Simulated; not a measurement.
Input of a run:

File input.yaml:

```yaml
crystal:
  lattice:
    - [3.5098476785, 0.0, 0.0]
    - [-1.7549238393, 3.039617253, 0.0]
    - [0.0, 0.0, 6.59959885]
  atoms:
    - { symbol: Ta, position: [0.0, 0.0, 0.0] }
    - { symbol: Se, position: [0.3333333333, 0.6666666667, 0.24660727] }
    - { symbol: Se, position: [0.6666666667, 0.3333333333, 0.75339273] }
hamiltonian:
  xc: pbesol
  pseudopotentials: { kind: paw_fr }
magnetization:
  noncollinear: true
  spin_orbit: true
kpoints:
  mp_grid: { grid: [9, 9, 4] }
  band_path:
    path:
      - [[0.0, 0.0, 0.0], [0.5, 0.0, 0.0], [0.3333333333, 0.3333333333, 0.0], [0.0, 0.0, 0.0], [0.0, 0.0, 0.5], [0.5, 0.0, 0.5], [0.3333333333, 0.3333333333, 0.5], [0.0, 0.0, 0.5]]
      - [[0.5, 0.0, 0.5], [0.5, 0.0, 0.0]]
      - [[0.3333333333, 0.3333333333, 0.0], [0.3333333333, 0.3333333333, 0.5]]
    npoints: 14
scf:
  occupations: { method: fermi_dirac, width: 0.05 }
  n_extra_bands: 7
output:
  forces: true
  stress: true
  eigenvalues: true
  fatbands: false
```

Potentials or basis: built-in PAW.

The run is started by

```bash
$ dft run input.yaml --threads 2 --pin off --max-ram 5120MiB --backend cpu --events-out ev --progress --plain --runs-dir out
```

Question: What does it give for the largest force?

Answer: 0.026 eV/Å.

Question: Predict the pressure.

Answer: -2.7 GPa.

Forces in eV/Å, atoms in the order of the input:
```
Ta   0.000  0.000  0.000
Se   0.000  0.000  0.026
Se   0.000  0.000 -0.026
```

Caveat: this functional lacks dispersion, which binds the layers, so the pressure and a relaxed spacing across them are unreliable; the PAW data sets come from PBE, with cores solved anew for the run's functional, which leaves a small shift of forces and pressure.

Run time: the PBEsol band structure with spin-orbit coupling behind this (3 atoms in its input) took 22 s on 2 threads of Intel Xeon Platinum 8581C (Emerald Rapids), with a peak memory of 0.81 GiB. The host was shared, and the program was a development build.
